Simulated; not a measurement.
A 16-atom cell of In4CuAg3Te8 (P-4) from a materials database, relaxed with r2SCAN. Space group P-4 (No. 81), tetragonal; a = 6.430 Å, c = 12.811 Å in the conventional setting, 33.11 Å³ an atom. In has 4 Te at 2.81–2.82 Å; In has 4 Te at 2.82 Å; In has 4 Te at 2.83 Å; Cu has 4 Te at 2.61 Å; Ag has 4 Te at 2.79 Å; Ag has 4 Te at 2.78 Å; Te has 1 Cu at 2.61 Å and 1 Ag at 2.79 Å and 2 In at 2.82–2.83 Å; Te has 2 Ag at 2.78–2.79 Å and 2 In at 2.81–2.82 Å.

The questions ask for values computed with an electronic-structure code on this geometry. Non-magnetic throughout; all numbers are computed.

Problem. What gap does r2SCAN give, and where are the band edges?

Solution. The r2SCAN gap is direct at Γ: 0.48 eV.

Problem. How does the gap change from r2SCAN to PBE (4×4×2)?

Solution. With PBE the gap is 0.10 eV and direct, at Γ. The gap differs by -0.38 eV from r2SCAN's.

Problem. How does the gap change from r2SCAN to PBE+SOC (4×4×2)?

Solution. PBE+SOC gives a direct gap of 0.02 eV at Γ. (This is within a few times the smearing of 0.02 eV, so the filling near the edges can be smeared.) Spin-orbit coupling itself accounts for -0.08 eV. The gap differs by -0.46 eV from r2SCAN's.

Only the levels marked +SOC include spin-orbit coupling.

Gaps or overlaps of about a tenth of an eV are at the limit of these meshes: between the points read a gap can be smaller or closed.

Set aside, since their points miss a band edge that the other levels read or their mesh is too coarse: HSE06. Gaps under 0.1 eV (PBE+SOC) can't be told from a closed one: the bands may be in normal order or already inverted, which a gap's size doesn't show.

Timing: 5 timed runs behind this (inputs of 16 atoms) took 8.5 to 16 s of wall time each (median 11 s), on one NVIDIA H100 GPU, with 2 threads of AMD EPYC 7R13 (Zen 3). Of these: r2SCAN single point, 8.5 s; PBE band structure, 9.5 s; PBE relaxation, 14 s; r2SCAN relaxation, 16 s. Each time covers all that its run computed. The hosts were shared, and the program was a development build.
